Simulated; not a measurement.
Runs of the program on TiS2. It takes space group P-3m1 (No. 164, trigonal). The conventional cell has a = 3.412 Å, b = 3.412 Å, c = 5.695 Å, α = 90.00°, β = 90.00°, γ = 120.00°. Ti (site symmetry -3m) has 6 S at 2.43 Å as nearest neighbours. Around S (site symmetry 3m) lie 3 Ti at 2.43 Å.

```csv
task,level,potentials or basis,spin,U,cell,k mesh,cutoff (eV),smearing,start of the occupations,double counting,hubbard projectors,scf algorithm,basis error allowed,other keys,gap on the mesh (eV),pressure (GPa),moment (μB),largest force (eV/Å)
relaxation of cell and atoms,PBEsol+D3(BJ),"all-electron LAPW, relativistic spinors","non-collinear, program default start, SOC",-,relaxed from: volume scaled by 0.8,7 × 7 × 4,-,fermi-dirac 0.05 eV,-,-,-,-,0.001 eV/atom,-,-,0.0,0.00,-
single point,LDA+U,"all-electron LAPW, relativistic spinors","SOC, no magnetisation",Ti d U = 3.5 eV,atoms moved at random,7 × 7 × 4,275,methfessel-paxton 0.01 eV,auto,fll,ortho-atomic,direct_min,0.0005 eV/atom,scf.algorithm = direct_min,0.22,-4.0,-,0.66
band structure,PBEsol+U,"all-electron LAPW, inner shells corrected to Dirac's equation",off,Ti d U = 4.5 eV,as given,9 × 9 × 5,271,fermi-dirac 0.05 eV,auto,amf,ortho-atomic,-,0.0005 eV/atom,-,0.24,(a),-,0.32
elastic constants,LDA,"all-electron LAPW, non-relativistic","collinear, ferromagnetic start",-,as given,-,260,gaussian 0.15 eV,-,-,-,-,0.001 eV/atom,-,none,-4.0,0.00,-
```

Problem. Estimate the missing entries.

Solution. (a) -2.2.

Caveats: U is the effective U less J, on atomic orbitals that reach past the spheres (some runs); an odd mesh through Γ misses points on the zone boundary, where band edges often lie (some runs); a metal's response needs a denser mesh (some runs); the cell is more than 3 GPa from zero pressure, which shifts response properties (some runs); the program listed the state as in doubt (some runs).

A gap of «none» marks a metal or a gap under the smearing width.

The runs don't all hold the same shells in valence.

Runs at the PBE level aren't shown here.

Wall time of the runs with 3 atoms in the input: PBEsol+U band structure, 14 s; PBEsol+D3(BJ) cell relaxation with spin-orbit coupling, 2.9 min; LDA elastic-constant run, 5.5 min; LDA+U single point with spin-orbit coupling, 6.5 min. They ran on 2 threads of Arm Neoverse V2 or Intel Xeon Platinum 8375C (Ice Lake). Launch command: `dft run input.yaml --threads 2 --pin off --max-ram 6144MiB --backend cpu --events-out ev --progress --plain --runs-dir out`. Each time covers all that its run computed. The hosts were shared, so the times are rough. The program was a development build.
